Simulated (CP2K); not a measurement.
Settings test, CP2K on CdSe

Simulated with CP2K 2026.2. This is a test of settings. The cell began as a measured structure and was relaxed with r2SCAN in plane waves (unnamed code). All runs are without spin polarisation.

Space group P6_3mc (No. 186), hexagonal; conventional cell a = 4.341 Å, c = 7.077 Å, 28.87 Å³ an atom. Cd is surrounded by 4 Se at 2.66 Å; Se is surrounded by 4 Cd at 2.66 Å.

The base run uses PBE in the SZV-MOLOPT-SR basis.

```
&GLOBAL
 PROJECT run
 RUN_TYPE ENERGY_FORCE
 PRINT_LEVEL LOW
&END GLOBAL
&FORCE_EVAL
 METHOD QS
 STRESS_TENSOR ANALYTICAL
 &DFT
  BASIS_SET_FILE_NAME BASIS_MOLOPT
  POTENTIAL_FILE_NAME GTH_POTENTIALS
  &QS
   EXTRAPOLATION USE_GUESS
  &END QS
  &MGRID
   CUTOFF 350
   REL_CUTOFF 50
  &END MGRID
  &XC
   &XC_FUNCTIONAL PBE
   &END XC_FUNCTIONAL
  &END XC
  &KPOINTS
   SCHEME MONKHORST-PACK 5 5 3
   SYMMETRY F
   FULL_GRID F
  &END KPOINTS
  &SCF
   ADDED_MOS 10
   EPS_SCF 1e-6
   MAX_SCF 80
   &DIAGONALIZATION
   &END DIAGONALIZATION
   &MIXING
    METHOD BROYDEN_MIXING
    ALPHA 0.3
   &END MIXING
   &SMEAR
    METHOD FERMI_DIRAC
    ELECTRONIC_TEMPERATURE [K] 232
   &END SMEAR
   &PRINT
    &ITERATION_INFO
    &END ITERATION_INFO
   &END PRINT
  &END SCF
  &PRINT
   &BAND_STRUCTURE
    FILE_NAME bands.bs
    ADDED_MOS 6
    &KPOINT_SET
     UNITS B_VECTOR
     SPECIAL_POINT 0.00000000 0.00000000 0.00000000
     NPOINTS 0
    &END KPOINT_SET
    &KPOINT_SET
     UNITS B_VECTOR
     SPECIAL_POINT 0.50000000 0.00000000 0.00000000
     NPOINTS 0
    &END KPOINT_SET
    &KPOINT_SET
     UNITS B_VECTOR
     SPECIAL_POINT 0.33333333 0.33333333 0.00000000
     NPOINTS 0
    &END KPOINT_SET
    &KPOINT_SET
     UNITS B_VECTOR
     SPECIAL_POINT 0.00000000 0.00000000 0.50000000
     NPOINTS 0
    &END KPOINT_SET
    &KPOINT_SET
     UNITS B_VECTOR
     SPECIAL_POINT 0.50000000 0.00000000 0.50000000
     NPOINTS 0
    &END KPOINT_SET
    &KPOINT_SET
     UNITS B_VECTOR
     SPECIAL_POINT 0.33333333 0.33333333 0.50000000
     NPOINTS 0
    &END KPOINT_SET
   &END BAND_STRUCTURE
  &END PRINT
 &END DFT
 &SUBSYS
  &CELL
   A 4.34071844 0.00000000 0.00000000
   B -2.17035922 3.75917244 0.00000000
   C 0.00000000 0.00000000 7.07666486
  &END CELL
  &COORD
   SCALED
   Cd 0.33333333 0.66666667 0.00452368
   Cd 0.66666667 0.33333333 0.50452368
   Se 0.33333333 0.66666667 0.38047632
   Se 0.66666667 0.33333333 0.88047632
  &END COORD
  &KIND Cd
   BASIS_SET SZV-MOLOPT-SR-GTH
   POTENTIAL GTH-PBE
  &END KIND
  &KIND Se
   BASIS_SET SZV-MOLOPT-SR-GTH
   POTENTIAL GTH-PBE
  &END KIND
 &END SUBSYS
 &PRINT
  &STRESS_TENSOR
  &END STRESS_TENSOR
  &FORCES
  &END FORCES
 &END PRINT
&END FORCE_EVAL
```

Command: `cp2k.psmp -i run.inp`. It took 3.6 s on 2 threads of Arm Neoverse V2, with other jobs on the host, peak memory 0.27 GiB.

It converged with a gap of 0.84 eV and a pressure of 4.55 GPa (positive in compression). Pressures on CP2K's grid carry noise of some tenths of a GPa.

Each further run moved one setting: EPS_SCF (SCF threshold); KPOINTS (Monkhorst-Pack mesh); ELECTRONIC_TEMPERATURE (smearing temperature in K); REL_CUTOFF (grid cutoff relative to the Gaussians, in Ry); XC_FUNCTIONAL (functional, with the PBE potentials kept); CUTOFF (density grid cutoff in Ry). Changes are from the base run, which isn't itself converged in every setting; energies of another Hamiltonian, functional, basis or charge aren't compared, and those at a high electronic temperature are mostly its entropy term. CP2K's gap is over the listed points.

```tsv
setting	how it ended	gap change (eV)	energy change (meV/atom)	pressure change (GPa)	time (s)
EPS_SCF = 1e-4	converged	0.00	0.0	0.00	2.8
KPOINTS = 7x7x7	converged	0.00	-3.1	0.00	5.5
ELECTRONIC_TEMPERATURE = 50	converged	0.00	0.0	0.00	3.5
REL_CUTOFF = 80	converged	0.00	0.0	0.00	4.4
XC_FUNCTIONAL = PADE	converged	-0.27	–	-3.09	2.8
CUTOFF = 30 (poor on purpose)	converged	-0.06	-3775.1	50.15	2.2
```

EPS_SCF = 1e-4 changes nothing that matters here. ELECTRONIC_TEMPERATURE = 50 changes nothing that matters here. REL_CUTOFF = 80 changes nothing that matters here.

Spin-orbit coupling is left out.
